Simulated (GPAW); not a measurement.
# HgTe (Coloradoite) (F-43m) in GPAW: notebook, part 3 of 3

GPAW 26.7.0. The steps go on from the part before.

## Step 6: Band structure, LDA

Contents of run.py:

```python
from ase.dft.bandgap import bandgap
from ase.io import read, write
from ase.units import GPa
from gpaw import GPAW, PW, setup_paths

setup_paths.insert(0, '.')

atoms = read('HgTe.xyz')

calc = GPAW(mode=PW(600),
            xc='LDA',
            kpts={'size': (6, 6, 6), 'gamma': True},
            occupations={'name': 'fermi-dirac', 'width': 0.05},
            nbands=18,
            convergence={'density': 1e-05, 'energy': 1e-05},
            maxiter=150,
            txt='gpaw.txt')
atoms.calc = calc
energy = atoms.get_potential_energy()
forces = atoms.get_forces()
stress = atoms.get_stress()
calc.write('gs.gpw')
write('result.traj', atoms)
print(f'Energy: {energy:.6f} eV')
print('Forces (eV/A):')
print(forces.round(4))
print('Stress (GPa):', (stress / GPa).round(3))
print('Fermi level:', round(calc.get_fermi_level(), 4), 'eV')
print(f'Gap: {bandgap(calc)[0]:.4f} eV, direct: {bandgap(calc, direct=True)[0]:.4f} eV')

path = atoms.cell.bandpath('GXWKGLUWLK,UX', npoints=80, eps=1e-4)
bs_calc = calc.fixed_density(kpts=path, symmetry='off', nbands=31,
                             convergence={'bands': 'CBM+6.0', 'eigenstates': 1e-6}, txt='bands.txt')
bs = bs_calc.band_structure()
bs.write('bs.json')
print(f'Gap on the path: {bandgap(bs_calc)[0]:.4f} eV')
```

Contents of HgTe.xyz:

```xyz
2
Lattice="0.0000000000 3.2145000000 3.2145000000 3.2145000000 0.0000000000 3.2145000000 3.2145000000 3.2145000000 0.0000000000" Properties=species:S:1:pos:R:3 pbc="T T T"
Hg     0.0000000000      0.0000000000      0.0000000000
Te     4.8217500000      4.8217500000      4.8217500000
```

Potentials or basis: PAW data sets generated in the run's folder for this functional, pw.

On the command line:

```sh
gpaw-setup -f LDA Hg Te
OMP_NUM_THREADS=1 python run.py
```

gpaw.txt:

```text
__  _  _
 | _ |_)|_||  |
 |__||  | ||/\| - 26.7.0

Input parameters:
  mode=PW(ecut=600.0),
  convergence={'density': 1e-05, 'energy': 1e-05},
  kpts=MonkhorstPack(size=(6, 6, 6), gamma=True),
  maxiter=150,
  nbands=18,
  occupations=Occupations(name='fermi-dirac', width=0.05),
  xc=XC(name='LDA')

Diagonalizing LCAO Hamiltonian
Converting LCAO to pw mode

                      Te

       Hg

Atoms  # Å, Bohr magnetons
|   | symbol |        x |        y |        z |    initial magnetic moments |
|---|--------|----------|----------|----------|-----------------------------|
| 0 |     Hg | 0.000000 | 0.000000 | 0.000000 | ( 0.0000,  0.0000,  0.0000) |
| 1 |     Te | 4.821750 | 4.821750 | 4.821750 | ( 0.0000,  0.0000,  0.0000) |

Unit cell  # Å
| periodic |        x |        y |        z |  lengths |    angles |
|----------|----------|----------|----------|----------|-----------|
|      yes | 0.000000 | 3.214500 | 3.214500 | 4.545989 | 60.000000 |
|      yes | 3.214500 | 0.000000 | 3.214500 | 4.545989 | 60.000000 |
[... 179 lines left out ...]
  Kinetic:          29.517246
  Coulomb:         -24.484975
  Zero:             -2.114695
  External:          0.000000
  Xc:               -8.829858
  Entropy:          -0.000945
  Spinorbit:         0.000000
  ----------------------------
  Free energy:      -5.913227
  Extrapolated:     -5.912754

dipole moment: (-17.611858, -17.611858, -17.611858)  # |e|*Ang

Fermi level: 4.408
Eigenvalues  # (at kpt = [0.000, 0.000, 0.000])
| band index |      eig [eV] | occ [0-2] |
|------------|---------------|-----------|
|          0 |       -59.183 |     2.000 |
|        ... |               |           |
|          5 |        -3.174 |     2.000 |
|          6 |        -3.174 |     2.000 |
|          7 |        -2.641 |     2.000 |
|          8 |        -2.641 |     2.000 |
|          9 |         3.597 |     2.000 |
|         10 |         4.372 |     1.346 |
|         11 |         4.372 |     1.346 |
|         12 |         4.372 |     1.346 |
|         13 |         8.545 |     0.000 |
|         14 |         8.545 |     0.000 |
|         15 |         8.545 |     0.000 |
|         16 |        10.660 |     0.000 |
|         17 |        14.122 |     0.000 |

No gap
No difference between direct/indirect transitions

Forces  # eV/Ang
|        x |        y |       z |
|----------|----------|---------|
|  0.00000 | -0.00000 | 0.00000 |  # Hg   0
| -0.00000 |  0.00000 | 0.00000 |  # Te   1

Stress tensor  # eV/Ang^3
|         x |         y |         z |
|-----------|-----------|-----------|
| -0.000478 |  0.000000 |  0.000000 |
|  0.000000 | -0.000478 | -0.000000 |
|  0.000000 | -0.000000 | -0.000478 |

# Writing to gs.gpw (mode='')
```

What came out:

```
Free energy             : -5.9132 eV
Pressure                : 0.1 GPa
Band gap along the path : none (metal or under the smearing width)
```

Levels at the corners of the path, in eV from the Fermi level:
```tsv
point	band 10	band 11	band 12	band 13	band 14	band 15
Γ	-0.81	-0.04	-0.04	-0.04	4.14	4.14
X	-5.56	-2.40	-2.40	1.84	2.26	8.06
W	-5.65	-2.82	-2.69	3.15	4.47	5.15
K	-5.59	-3.08	-2.00	2.16	3.90	6.89
Γ	-0.81	-0.04	-0.04	-0.04	4.14	4.14
L	-5.65	-1.06	-1.06	0.61	4.96	4.96
U	-5.59	-3.08	-2.00	2.16	3.90	6.89
W	-5.65	-2.82	-2.69	3.15	4.47	5.15
L	-5.65	-1.06	-1.06	0.61	4.96	4.96
K	-5.59	-3.08	-2.00	2.16	3.90	6.89
U	-5.59	-3.08	-2.00	2.16	3.90	6.89
X	-5.56	-2.40	-2.40	1.84	2.26	8.06
```

Caveat: spin-orbit coupling is left out, which moves the levels of the heavy elements.

## Step 7: The runs side by side

| task | level | potentials or basis | spin | band path | band points | spin axis theta (degrees) | spin axis phi (degrees) | eigensolver | pressure (GPa) | V0 of scaled cells (Å³/atom) | B0 (GPa) |
| --- | --- | --- | --- | --- | --- | --- | --- | --- | --- | --- | --- |
| equation of state | revPBE+D3(BJ) | the program's PAW data sets (release 1.2.1) made for this functional, pw | off | - | - | - | - | - | - | 34.63 | 41 |
| band structure | MS2 | GPAW PAW data sets (gpaw-data 1.2.1), pw | SOC, no magnetisation | GXWKGLUWLK,UX | 100 | 90 | 45 | - | 1.6 | - | - |
| equation of state | RPBE | the program's PAW data sets (release 1.2.1) made for this functional, pw | off | - | - | - | - | - | - | - | - |
| equation of state | OLYP+D3(BJ) | PAW data sets generated in the run's folder for this functional, pw | off | - | - | - | - | davidson | - | 33.30 | 42 |
| band structure | LDA | PAW data sets generated in the run's folder for this functional, pw | off | GXWKGLUWLK,UX | 80 | - | - | - | 0.1 | - | - |

Alike in all rows: cell as given; k mesh 6 × 6 × 6; cutoff (eV) 600; smearing fermi-dirac 0.05 eV.

Caveats: spin-orbit coupling was added after a scalar SCF, so levels and gaps hold it while energy, forces, pressure and moments don't (some runs); this program's spin-orbit splittings come out too wide for heavy elements (some runs); the PAW data sets were made with another functional, which shifts forces and pressure a little (some runs); the minimum lies near or beyond the end of the volumes run (some runs); spin-orbit coupling is left out, which moves the levels of the heavy elements (some runs).

Absolute energies hang on the potentials; compare differences alone.

## Step 8: Against experiment

Step 2. Against the measured bulk modulus of HgTe, 43 GPa (a printed reference work, monograph), the calculated 41 GPa is off by -4.9 %. The fit is for a static lattice scaled at fixed shape and fixed fractional positions.

Step 5. A measured bulk modulus of HgTe is 43 GPa (a printed reference work, monograph); the calculated 42 GPa misses it by -2.7 %. The fit is for a static lattice scaled at fixed shape and fixed fractional positions.
